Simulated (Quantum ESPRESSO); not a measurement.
# BiClO (P4/nmm) in Quantum ESPRESSO: band structure with PBEsol

Aim: the band structure of BiClO with PBEsol.

Everything below comes from runs of Quantum ESPRESSO 7.5. Logs are shortened: lines on timing, memory, paths and dates and some standing lists are left out, and cuts for length are marked.

## Step 1: The crystal as given

It takes space group P4/nmm (No. 129, tetragonal). Conventional cell: a = 3.886 Å, b = 3.886 Å, c = 7.349 Å, α = 90.00°, β = 90.00°, γ = 90.00°. Around Bi (site symmetry 4mm) lie 4 O at 2.31 Å. Around Cl (site symmetry 4mm) lie 5 Bi at 3.06 to 3.50 Å and 4 O at 3.24 Å and 4 Cl at 3.50 Å. O (site symmetry -4m2) has 4 Bi at 2.31 Å as nearest neighbours.

## Step 2: Band structure, PBEsol

Contents of pw.in:

```
&CONTROL
  calculation = 'scf'
  prefix = 'pwscf'
  outdir = './tmp'
  pseudo_dir = './pseudo'
  tprnfor = .true.
  tstress = .true.
  disk_io = 'low'
/
&SYSTEM
  ibrav = 0
  celldm(1) = 8
  nat = 6
  ntyp = 3
  ecutwfc = 84
  nbnd = 38
  occupations = 'smearing'
  smearing = 'fd'
  degauss = 0.00367493
/
&ELECTRONS
  conv_thr = 1.2d-09
  electron_maxstep = 120
  mixing_beta = 0.5
/
ATOMIC_SPECIES
Bi   208.9804 Bi.upf
Cl    35.4500 Cl.upf
O     15.9990 O.upf
CELL_PARAMETERS alat
  0.9178187193118   0.0000000000000   0.0000000000000
  0.0000000000000   0.9178187193118   0.0000000000000
  0.0000000000000   0.0000000000000   1.7359260396578
ATOMIC_POSITIONS crystal
Bi     0.0000000000    0.5000000000    0.6709600000
Bi     0.5000000000    0.0000000000    0.3290400000
Cl     0.5000000000    0.0000000000    0.8528000000
Cl     0.0000000000    0.5000000000    0.1472000000
O      0.5000000000    0.5000000000    0.5000000000
O      0.0000000000    0.0000000000    0.5000000000
K_POINTS automatic
7 7 4 0 0 0
```

Contents of bands.in:

```
&CONTROL
  calculation = 'bands'
  prefix = 'pwscf'
  outdir = './tmp'
  pseudo_dir = './pseudo'
  disk_io = 'low'
  verbosity = 'high'
/
&SYSTEM
  ibrav = 0
  celldm(1) = 8
  nat = 6
  ntyp = 3
  ecutwfc = 84
  nbnd = 38
  occupations = 'smearing'
  smearing = 'fd'
  degauss = 0.00367493
/
&ELECTRONS
  conv_thr = 1d-08
  electron_maxstep = 120
  mixing_beta = 0.5
  diago_full_acc = .true.
  startingwfc = 'random'
/
ATOMIC_SPECIES
Bi   208.9804 Bi.upf
Cl    35.4500 Cl.upf
O     15.9990 O.upf
CELL_PARAMETERS alat
  0.9178187193118   0.0000000000000   0.0000000000000
  0.0000000000000   0.9178187193118   0.0000000000000
  0.0000000000000   0.0000000000000   1.7359260396578
ATOMIC_POSITIONS crystal
Bi     0.0000000000    0.5000000000    0.6709600000
Bi     0.5000000000    0.0000000000    0.3290400000
Cl     0.5000000000    0.0000000000    0.8528000000
Cl     0.0000000000    0.5000000000    0.1472000000
O      0.5000000000    0.5000000000    0.5000000000
O      0.0000000000    0.0000000000    0.5000000000
K_POINTS crystal
60
 0.0000000000  0.0000000000  0.0000000000 1
 0.0000000000  0.0833333333  0.0000000000 1
 0.0000000000  0.1666666667  0.0000000000 1
 0.0000000000  0.2500000000  0.0000000000 1
 0.0000000000  0.3333333333  0.0000000000 1
 0.0000000000  0.4166666667  0.0000000000 1
 0.0000000000  0.5000000000  0.0000000000 1
 0.0833333333  0.5000000000  0.0000000000 1
 0.1666666667  0.5000000000  0.0000000000 1
 0.2500000000  0.5000000000  0.0000000000 1
 0.3333333333  0.5000000000  0.0000000000 1
 0.4166666667  0.5000000000  0.0000000000 1
 0.5000000000  0.5000000000  0.0000000000 1
 0.4500000000  0.4500000000  0.0000000000 1
 0.4000000000  0.4000000000  0.0000000000 1
 0.3500000000  0.3500000000  0.0000000000 1
 0.3000000000  0.3000000000  0.0000000000 1
 0.2500000000  0.2500000000  0.0000000000 1
 0.2000000000  0.2000000000  0.0000000000 1
 0.1500000000  0.1500000000  0.0000000000 1
 0.1000000000  0.1000000000  0.0000000000 1
 0.0500000000  0.0500000000  0.0000000000 1
 0.0000000000  0.0000000000  0.0000000000 1
 0.0000000000  0.0000000000  0.1666666667 1
 0.0000000000  0.0000000000  0.3333333333 1
 0.0000000000  0.0000000000  0.5000000000 1
 0.0000000000  0.0714285714  0.5000000000 1
 0.0000000000  0.1428571429  0.5000000000 1
 0.0000000000  0.2142857143  0.5000000000 1
 0.0000000000  0.2857142857  0.5000000000 1
 0.0000000000  0.3571428571  0.5000000000 1
 0.0000000000  0.4285714286  0.5000000000 1
 0.0000000000  0.5000000000  0.5000000000 1
 0.0714285714  0.5000000000  0.5000000000 1
 0.1428571429  0.5000000000  0.5000000000 1
 0.2142857143  0.5000000000  0.5000000000 1
 0.2857142857  0.5000000000  0.5000000000 1
 0.3571428571  0.5000000000  0.5000000000 1
 0.4285714286  0.5000000000  0.5000000000 1
 0.5000000000  0.5000000000  0.5000000000 1
 0.4545454545  0.4545454545  0.5000000000 1
 0.4090909091  0.4090909091  0.5000000000 1
 0.3636363636  0.3636363636  0.5000000000 1
 0.3181818182  0.3181818182  0.5000000000 1
 0.2727272727  0.2727272727  0.5000000000 1
 0.2272727273  0.2272727273  0.5000000000 1
 0.1818181818  0.1818181818  0.5000000000 1
 0.1363636364  0.1363636364  0.5000000000 1
 0.0909090909  0.0909090909  0.5000000000 1
 0.0454545455  0.0454545455  0.5000000000 1
 0.0000000000  0.0000000000  0.5000000000 1
 0.0000000000  0.5000000000  0.0000000000 1
 0.0000000000  0.5000000000  0.1250000000 1
 0.0000000000  0.5000000000  0.2500000000 1
 0.0000000000  0.5000000000  0.3750000000 1
 0.0000000000  0.5000000000  0.5000000000 1
 0.5000000000  0.5000000000  0.0000000000 1
 0.5000000000  0.5000000000  0.1666666667 1
 0.5000000000  0.5000000000  0.3333333333 1
 0.5000000000  0.5000000000  0.5000000000 1
```

Potentials or basis: PseudoDojo 0.4.1 SR PBEsol standard.

Launch:

```sh
$ OMP_NUM_THREADS=1 mpirun -n 2 pw.x -nk 2 -in pw.in > pw.out
$ OMP_NUM_THREADS=1 mpirun -n 2 pw.x -nk 2 -in bands.in > bands.out
```

pw.out:

```text
This program is part of the open-source Quantum ESPRESSO suite
     for quantum simulation of materials; please cite
[... 6 lines left out ...]
     using ibrav=0 with symmetry is DISCOURAGED, use correct ibrav instead

     K-points division:     npool     =       2
     Subspace diagonalization in iterative solution of the eigenvalue problem:
     a serial algorithm will be used

     G-vector sticks info
     --------------------
     sticks:   dense  smooth     PW     G-vecs:    dense   smooth      PW
     Sum        1449    1449    405                77849    77849   11663

     Using Slab Decomposition

     bravais-lattice index     =            0
     lattice parameter (alat)  =       8.0000  a.u.
     unit-cell volume          =     748.7124 (a.u.)^3
     number of atoms/cell      =            6
     number of atomic types    =            3
     number of electrons       =        56.00
     number of Kohn-Sham states=           38
     kinetic-energy cutoff     =      84.0000  Ry
     charge density cutoff     =     336.0000  Ry
     scf convergence threshold =      1.2E-09
     mixing beta               =       0.5000
     number of iterations used =            8  plain     mixing
     Exchange-correlation= PBESOL
                           (   1   4  10   8   0   0   0)

     celldm(1)=   8.000000  celldm(2)=   0.000000  celldm(3)=   0.000000
     celldm(4)=   0.000000  celldm(5)=   0.000000  celldm(6)=   0.000000

     crystal axes: (cart. coord. in units of alat)
               a(1) = (   0.917819   0.000000   0.000000 )
               a(2) = (   0.000000   0.917819   0.000000 )
               a(3) = (   0.000000   0.000000   1.735926 )

     reciprocal axes: (cart. coord. in units 2 pi/alat)
               b(1) = (  1.089540  0.000000  0.000000 )
               b(2) = (  0.000000  1.089540  0.000000 )
               b(3) = (  0.000000  0.000000  0.576061 )

     PseudoPot. # 1 for Bi read from file:
     Bi.upf
     Pseudo is Norm-conserving + core correction, Zval = 15.0
     Generated using ONCVPSP code by D. R. Hamann
     Using radial grid of 1472 points,  6 beta functions with:
                l(1) =   0
                l(2) =   0
                l(3) =   1
                l(4) =   1
                l(5) =   2
                l(6) =   2

     PseudoPot. # 2 for Cl read from file:
     Cl.upf
     Pseudo is Norm-conserving + core correction, Zval =  7.0
     Generated using ONCVPSP code by D. R. Hamann
     Using radial grid of 1028 points,  6 beta functions with:
                l(1) =   0
                l(2) =   0
                l(3) =   1
                l(4) =   1
                l(5) =   2
                l(6) =   2

     PseudoPot. # 3 for O  read from file:
     O.upf
     Pseudo is Norm-conserving + core correction, Zval =  6.0
     Generated using ONCVPSP code by D. R. Hamann
     Using radial grid of  936 points,  5 beta functions with:
                l(1) =   0
                l(2) =   0
                l(3) =   1
                l(4) =   1
                l(5) =   2

     atomic species   valence    mass     pseudopotential
     Bi               15.00   208.98040     Bi( 1.00)
     Cl                7.00    35.45000     Cl( 1.00)
     O                 6.00    15.99900     O ( 1.00)

     16 Sym. Ops., with inversion, found ( 8 have fractional translation)

   Cartesian axes

     site n.     atom                  positions (alat units)
         1        Bi     tau(   1) = (   0.0000000   0.4589094   1.1647369  )
         2        Bi     tau(   2) = (   0.4589094   0.0000000   0.5711891  )
         3        Cl     tau(   3) = (   0.4589094   0.0000000   1.4803977  )
         4        Cl     tau(   4) = (   0.0000000   0.4589094   0.2555283  )
         5        O      tau(   5) = (   0.4589094   0.4589094   0.8679630  )
         6        O      tau(   6) = (   0.0000000   0.0000000   0.8679630  )

     number of k points=    30  Fermi-Dirac smearing, width (Ry)=  0.0037
                       cart. coord. in units 2pi/alat
        k(    1) = (   0.0000000   0.0000000   0.0000000), wk =   0.0102041
        k(    2) = (   0.0000000   0.0000000   0.1440154), wk =   0.0204082
        k(    3) = (   0.0000000   0.0000000  -0.2880307), wk =   0.0102041
        k(    4) = (   0.0000000   0.1556485   0.0000000), wk =   0.0408163
        k(    5) = (   0.0000000   0.1556485   0.1440154), wk =   0.0816327
        k(    6) = (   0.0000000   0.1556485  -0.2880307), wk =   0.0408163
[... 22 lines left out ...]
        k(   29) = (   0.4669456   0.4669456   0.1440154), wk =   0.0816327
        k(   30) = (   0.4669456   0.4669456  -0.2880307), wk =   0.0408163

     Dense  grid:    77849 G-vectors     FFT dimensions: (  48,  48,  81)

     Initial potential from superposition of free atoms

     starting charge      55.9984, renormalised to      56.0000
     Starting wfcs are   34 randomized atomic wfcs +    4 random wfcs

     Self-consistent Calculation

     iteration #  1     ecut=    84.00 Ry     beta= 0.50
     Davidson diagonalization with overlap
     ethr =  1.00E-02,  avg # of iterations =  7.4

     total energy              =    -458.86749417 Ry
     estimated scf accuracy    <       1.19615936 Ry

     iteration #  2     ecut=    84.00 Ry     beta= 0.50
     Davidson diagonalization with overlap
     ethr =  2.14E-03,  avg # of iterations =  2.1

     total energy              =    -459.00780766 Ry
     estimated scf accuracy    <       1.51116932 Ry

     iteration #  3     ecut=    84.00 Ry     beta= 0.50
     Davidson diagonalization with overlap
     ethr =  2.14E-03,  avg # of iterations =  2.3

     total energy              =    -459.30846731 Ry
     estimated scf accuracy    <       0.17341480 Ry

     iteration #  4     ecut=    84.00 Ry     beta= 0.50
     Davidson diagonalization with overlap
     ethr =  3.10E-04,  avg # of iterations =  2.5

     total energy              =    -459.32728625 Ry
     estimated scf accuracy    <       0.00873730 Ry

     iteration #  5     ecut=    84.00 Ry     beta= 0.50
     Davidson diagonalization with overlap
     ethr =  1.56E-05,  avg # of iterations =  6.0
[... 29 lines left out ...]
     total energy              =    -459.32927869 Ry
     estimated scf accuracy    <       0.00000030 Ry

     iteration # 10     ecut=    84.00 Ry     beta= 0.50
     Davidson diagonalization with overlap
     ethr =  5.39E-10,  avg # of iterations =  2.0

     total energy              =    -459.32927874 Ry
     estimated scf accuracy    <       0.00000001 Ry

     iteration # 11     ecut=    84.00 Ry     beta= 0.50
     Davidson diagonalization with overlap
     ethr =  2.20E-11,  avg # of iterations =  2.1

     total energy              =    -459.32927874 Ry
     estimated scf accuracy    <          2.1E-09 Ry

     iteration # 12     ecut=    84.00 Ry     beta= 0.50
     Davidson diagonalization with overlap
     ethr =  3.67E-12,  avg # of iterations =  2.0

     End of self-consistent calculation

          k = 0.0000 0.0000 0.0000 (  9725 PWs)   bands (ev):

   -13.8980 -13.6949 -13.6949 -13.6841 -13.6838 -13.6484 -13.6231 -13.6195
   -13.6195 -13.5946 -10.4644  -7.7816  -5.8082  -5.4857  -1.4349   1.1543
     3.3604   3.3604   5.9048   6.2435   6.3754   6.3754   6.4482   6.4482
     6.8528   6.8528   6.9150   7.1373  10.9307  11.6364  13.1914  13.1914
    15.0592  15.1044  15.1044  17.0365  17.1751  18.1489

          k = 0.0000 0.0000 0.1440 (  9745 PWs)   bands (ev):

   -13.8980 -13.6948 -13.6948 -13.6840 -13.6838 -13.6485 -13.6231 -13.6196
   -13.6196 -13.5946 -10.4620  -7.7816  -5.9373  -5.3519  -1.3761   1.0252
     3.3769   3.3769   5.7767   6.0843   6.0843   6.2426   6.6060   6.6060
     6.9917   6.9917   7.1646   7.3768  10.6689  11.2423  13.1993  13.1993
    15.0255  15.0255  15.2132  16.7350  17.7392  18.8618

          k = 0.0000 0.0000-0.2880 (  9704 PWs)   bands (ev):

   -13.8980 -13.6947 -13.6947 -13.6838 -13.6838 -13.6486 -13.6231 -13.6198
   -13.6198 -13.5946 -10.4595  -7.7816  -6.0235  -5.2612  -1.3112   0.8930
     3.3939   3.3939   5.6766   5.9375   5.9375   6.2418   6.6332   6.6332
     7.1165   7.1165   7.5170   7.5317  10.4319  10.8115  13.2083  13.2083
    14.9461  14.9461  15.4409  16.3747  18.6774  19.4254

          k = 0.0000 0.1556 0.0000 (  9727 PWs)   bands (ev):

   -13.8918 -13.6943 -13.6929 -13.6804 -13.6750 -13.6492 -13.6431 -13.6375
   -13.6102 -13.5971 -10.3157  -7.8770  -5.7420  -5.4332  -1.5499   0.8310
     3.4186   3.5022   5.3741   5.9236   6.0255   6.2718   6.4825   6.5029
     6.8321   7.2148   7.2414   7.3029  11.4930  11.9590  12.8630  13.0609
    14.2525  14.8515  15.9478  17.2441  17.4195  18.6704
[... 187 lines left out ...]
   -13.8933 -13.8849 -13.6671 -13.6642 -13.6209 -13.6192 -13.6187 -13.6186
   -13.6101 -13.6061  -8.7403  -8.5821  -5.1894  -5.1624  -1.9236  -1.7431
     3.2417   3.5772   4.1893   4.6915   5.0146   5.2782   6.9056   6.9814
     7.0580   7.0826   7.2403   7.2461  11.9921  12.1293  13.5244  13.7141
    14.5388  14.5957  17.6845  17.9103  18.5155  18.5408

          k = 0.4669 0.4669 0.1440 (  9720 PWs)   bands (ev):

   -13.8931 -13.8847 -13.6666 -13.6637 -13.6210 -13.6198 -13.6190 -13.6189
   -13.6101 -13.6062  -8.7398  -8.5819  -5.1915  -5.1577  -1.9348  -1.7631
     3.2199   3.4422   4.3972   5.0461   5.1139   5.6160   6.3708   6.6298
     6.9263   7.0936   7.1059   7.2400  11.9864  12.3065  13.6624  13.8786
    14.4782  14.5630  17.9307  18.3504  18.4726  18.6570

          k = 0.4669 0.4669-0.2880 (  9730 PWs)   bands (ev):

   -13.8930 -13.8846 -13.6662 -13.6632 -13.6212 -13.6202 -13.6195 -13.6191
   -13.6101 -13.6062  -8.7393  -8.5817  -5.1931  -5.1535  -1.9458  -1.7831
     3.1941   3.3414   4.7071   5.3602   5.5635   5.8277   6.0250   6.1257
     6.6557   6.7516   7.1145   7.2398  12.0102  12.4895  13.7590  14.0560
    14.4066  14.5153  18.1071  18.4314  18.9713  19.0496

     the Fermi energy is     9.1993 ev

!    total energy              =    -459.32927874 Ry
     estimated scf accuracy    <          2.1E-10 Ry
     smearing contrib. (-TS)   =      -0.00000000 Ry
     internal energy E=F+TS    =    -459.32927874 Ry

     The total energy is F=E-TS. E is the sum of the following terms:
     one-electron contribution =    -166.04504736 Ry
     hartree contribution      =     118.11046155 Ry
     xc contribution           =    -120.27440722 Ry
     ewald contribution        =    -291.12028571 Ry

     convergence has been achieved in  12 iterations

     Forces acting on atoms (cartesian axes, Ry/au):

     atom    1 type  1   force =     0.00000000    0.00000000    0.00740232
     atom    2 type  1   force =     0.00000000    0.00000000   -0.00740232
     atom    3 type  2   force =     0.00000000    0.00000000   -0.00270847
     atom    4 type  2   force =     0.00000000    0.00000000    0.00270847
     atom    5 type  3   force =     0.00000000    0.00000000    0.00000000
     atom    6 type  3   force =     0.00000000    0.00000000    0.00000000

     Total force =     0.011147     Total SCF correction =     0.000033

     Computing stress (Cartesian axis) and pressure

          total   stress  (Ry/bohr**3)                   (kbar)     P=        2.45
   0.00001425   0.00000000   0.00000000            2.10        0.00        0.00
   0.00000000   0.00001425   0.00000000            0.00        2.10        0.00
   0.00000000   0.00000000   0.00002147            0.00        0.00        3.16

=------------------------------------------------------------------------------=
   JOB DONE.
=------------------------------------------------------------------------------=
```

Run time: 5.7 min. Hardware: 2 MPI ranks of Arm Neoverse V1, shared host; peak memory 0.54 GiB.

What came out:

| Property | Result |
| --- | --- |
| Free energy | -6249.4932 eV |
| Pressure | 0.2 GPa |
| Largest force | 0.190 eV/Å |
| Band gap on the k mesh | 2.51 eV, indirect (least direct gap 2.90 eV) |
| Band gap along the path | 2.51 eV, indirect (least direct gap 2.90 eV) |

Forces in eV/Å, atoms in the order of the input:
```
Bi   0.000  0.000  0.190
Bi   0.000  0.000 -0.190
Cl   0.000  0.000 -0.070
Cl   0.000  0.000  0.070
O    0.000  0.000  0.000
O    0.000  0.000  0.000
```

Levels at the corners of the path, in eV from the valence-band top:
```csv
point,band 24,band 25,band 26,band 27,band 28,band 29,band 30,band 31,band 32,band 33
Γ,-1.47,-1.06,-1.06,-1.00,-0.78,3.01,3.72,5.27,5.27,7.14
X,-1.05,-0.93,-0.93,-0.09,-0.09,4.52,4.52,5.16,5.16,5.82
M,-0.95,-0.72,-0.72,-0.65,-0.65,4.03,4.03,5.76,5.76,6.68
Γ,-1.47,-1.06,-1.06,-1.00,-0.78,3.01,3.72,5.27,5.27,7.14
Z,-1.28,-0.80,-0.80,-0.40,-0.39,2.51,2.89,5.29,5.29,7.03
R,-1.07,-0.71,-0.71,-0.08,-0.08,4.32,4.32,5.24,5.24,5.54
A,-1.82,-1.43,-1.43,-0.65,-0.65,4.44,4.44,6.00,6.00,6.52
Z,-1.28,-0.80,-0.80,-0.40,-0.39,2.51,2.89,5.29,5.29,7.03
X,-1.05,-0.93,-0.93,-0.09,-0.09,4.52,4.52,5.16,5.16,5.82
R,-1.07,-0.71,-0.71,-0.08,-0.08,4.32,4.32,5.24,5.24,5.54
M,-0.95,-0.72,-0.72,-0.65,-0.65,4.03,4.03,5.76,5.76,6.68
A,-1.82,-1.43,-1.43,-0.65,-0.65,4.44,4.44,6.00,6.00,6.52
```

Caveat: some levels on the path didn't converge; spin-orbit coupling is left out, which as a rule narrows the gap of such compounds by several tenths of an eV.

## Step 3: The reference run

An earlier run on the cell as given: functional PBEsol; potentials or basis PseudoDojo 0.4.1 SR PBEsol standard; cutoff 1143 eV; density cutoff 4572 eV; k mesh 7 × 7 × 4; occupations fermi-dirac, width 0.05 eV; no spin polarisation.

* Pressure: 0.2 GPa
* Largest force: 0.190 eV/Å
* Band gap on the k mesh: 2.51 eV, indirect (least direct gap 2.90 eV)
